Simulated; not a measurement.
Clusters are cut from relaxed bulk YTe (Fm-3m, 29.33 Å³/atom, gap on the mesh 0.00 eV) and relaxed in a periodic box with vacuum; the excess energy counts from that bulk.

All numbers below come from DFT PBE, scalar-relativistic, plane waves, PAW.

Settings: cutoff 420 eV, Γ-centred mesh 1×1×1 on the computed 6-atom cell, Gaussian smearing of 0.05 eV; collinear spin from starting moments 1.2 0.4 1.2 0.4 1.2 0.4 μB.

Start (Y3Te3, sphere cut, shaken):

```xyz
6
Lattice="11.6000 0.0000 0.0000 0.0000 11.9000 0.0000 0.0000 0.0000 12.2000" Properties=species:S:1:pos:R:3 pbc="T T T"
Y     4.2111    4.3045    4.4952
Te    7.2012    4.2810    4.4628
Y     4.3015    7.3124    7.8239
Te    7.4727    7.5409    7.8668
Y     7.4959    7.4809    4.2912
Te    4.2892    7.4424    4.4895
```

Problem. Relax it.

Solution. The free energy falls by 619 meV/atom.

```
excess energy (eV per host atom)                      : 1.180
gap on the mesh (eV)                                  : 0.71
highest filled level or Fermi level under vacuum (eV) : 3.76
size of the moment (μB per cell)                      : 1.00
```

Relaxed structure:
```
CELL_PARAMETERS angstrom
11.60000 0.00000 0.00000
0.00000 11.90000 0.00000
0.00000 0.00000 12.20000
ATOMIC_POSITIONS crystal
Y 0.39412 0.39869 0.40521
Te 0.62146 0.35067 0.32802
Y 0.40006 0.59024 0.59583
Te 0.63106 0.66207 0.63763
Y 0.60882 0.57844 0.41437
Te 0.35927 0.64360 0.35905
```

Spin-orbit coupling is left out, which matters for the bands of heavy elements.

Each run keeps its start's symmetry and one magnetic start, so lower states can exist.

The run took 88 s on 4 threads of Intel(R) Xeon(R) Platinum 8259CL CPU @ 2.50GHz (Skylake/Cascade Lake), with other jobs on the host, peak memory 1.5 GiB.